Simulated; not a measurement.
Input and command of a calculation (plane waves; scalar-relativistic PAW potentials unless the input names others):

```yaml
crystal:
  lattice:
    - [12.5314309951, 0.0, 0.0]
    - [0.0, 12.5314309951, 0.0]
    - [0.0, 0.0, 12.5314309951]
  atoms:
    - { symbol: Ti, position: [0.1355461935, 0.1355461935, 0.1355461935] }
    - { symbol: Ti, position: [0.3644538065, 0.6355461935, 0.1355461935] }
    - { symbol: Ti, position: [0.6355461935, 0.3644538065, 0.8644538065] }
    - { symbol: Ti, position: [0.1355461935, 0.3644538065, 0.6355461935] }
    - { symbol: Ti, position: [0.8644538065, 0.8644538065, 0.8644538065] }
    - { symbol: Ti, position: [0.3644538065, 0.8644538065, 0.6355461935] }
    - { symbol: Ti, position: [0.8644538065, 0.6355461935, 0.3644538065] }
    - { symbol: Ti, position: [0.6355461935, 0.1355461935, 0.3644538065] }
    - { symbol: Br, position: [0.7568992669, 0.7568992669, 0.7568992669] }
    - { symbol: Br, position: [0.0239981253, 0.2430893044, 0.0319079168] }
    - { symbol: Br, position: [0.2431007331, 0.2431007331, 0.2431007331] }
    - { symbol: Br, position: [0.2569106956, 0.9680920832, 0.5239981253] }
    - { symbol: Br, position: [0.2430893044, 0.4680920832, 0.5239981253] }
    - { symbol: Br, position: [0.2430893044, 0.0319079168, 0.0239981253] }
    - { symbol: Br, position: [0.7430893044, 0.0319079168, 0.4760018747] }
    - { symbol: Br, position: [0.4760018747, 0.7430893044, 0.0319079168] }
    - { symbol: Br, position: [0.4760018747, 0.7569106956, 0.5319079168] }
    - { symbol: Br, position: [0.7569106956, 0.5319079168, 0.4760018747] }
    - { symbol: Br, position: [0.2431007331, 0.2568992669, 0.7431007331] }
    - { symbol: Br, position: [0.9760018747, 0.7430893044, 0.4680920832] }
    - { symbol: Br, position: [0.5239981253, 0.2430893044, 0.4680920832] }
    - { symbol: Br, position: [0.2569106956, 0.5319079168, 0.0239981253] }
    - { symbol: Br, position: [0.0319079168, 0.0239981253, 0.2430893044] }
    - { symbol: Br, position: [0.7569106956, 0.9680920832, 0.9760018747] }
    - { symbol: Br, position: [0.9680920832, 0.9760018747, 0.7569106956] }
    - { symbol: Br, position: [0.5319079168, 0.4760018747, 0.7569106956] }
    - { symbol: Br, position: [0.2568992669, 0.7568992669, 0.7431007331] }
    - { symbol: Br, position: [0.7431007331, 0.2568992669, 0.7568992669] }
    - { symbol: Br, position: [0.9760018747, 0.7569106956, 0.9680920832] }
    - { symbol: Br, position: [0.5239981253, 0.2569106956, 0.9680920832] }
    - { symbol: Br, position: [0.4680920832, 0.5239981253, 0.2430893044] }
    - { symbol: Br, position: [0.7431007331, 0.2431007331, 0.2568992669] }
    - { symbol: Br, position: [0.7430893044, 0.4680920832, 0.9760018747] }
    - { symbol: Br, position: [0.4680920832, 0.9760018747, 0.7430893044] }
    - { symbol: Br, position: [0.5319079168, 0.0239981253, 0.2569106956] }
    - { symbol: Br, position: [0.0239981253, 0.2569106956, 0.5319079168] }
    - { symbol: Br, position: [0.2568992669, 0.7431007331, 0.2431007331] }
    - { symbol: Br, position: [0.7568992669, 0.7431007331, 0.2568992669] }
    - { symbol: Br, position: [0.0319079168, 0.4760018747, 0.7430893044] }
    - { symbol: Br, position: [0.9680920832, 0.5239981253, 0.2569106956] }
basis:
  ecutwfc: 420
kpoints:
  mp_grid: { grid: [2, 2, 2] }
hamiltonian:
  xc: pbe
scf:
  occupations: { method: gaussian, width: 0.02 }
  max_iter: 1
output:
  forces: true
  eigenvalues: true
  stress: true
```

```bash
dft run input.yaml --threads 4 --pin off --max-ram 10240MiB --backend cpu --events-out ev --progress --plain --runs-dir out
```

Abridged log:
```
Basis set: ecut = 420 eV, 38497 PW (Γ), exchange–correlation on 180×180×180 points (8 copies of the dense FFT grid, shifted against one another)
Bands: 200, of which v1, the nominal top of the filled ones, is band 160 counted from 1 (159 counted from 0)
Symmetry: 24 space group operations
k-points: 4 of 8
SCF iter   1: F=—  HF=-109108.786785 eV  |F-HF|=—  |Δ(HF+E_count)|=         —  Δρ=1.29e-3  dr2=4.06e-2  ethr=1.77e-3  ⟨swp⟩=5.2  Hψ=8127  notcnv=0
```

Q: What is wrong with this input?

A: The fault is too few SCF iterations (scf.max_iter: not typed → 1, the first being the value of the sound run). Setting it back cures it. The log, from which this was withheld above, says: «Error: did not converge after 1 iterations: dr2 = 4.06e-2 (threshold 1.00e-7), under the density mixer `msr1`, which `scf.mixing.algorithm: auto` chose by the deck's other keys (type `scf.mixing.algorithm: msr1` to keep it); raise `scf.max_iter`, which need not help a stalled SCF, or adjust the mixing (`scf.mixing`) or, under a smearing, its width (`scf.occupations.width` …» The run stopped without converging. A reference run on usual settings, whose relaxation ended at this geometry, converged, and the end of its own relaxation has pressure -0.01 GPa, largest force 0.003 eV/Å, gap on the mesh 2.86 eV.

It took 9.2 s on 4 threads of Intel(R) Xeon(R) 6975P-C (Granite Rapids) (shared host), peak memory 6.7 GiB.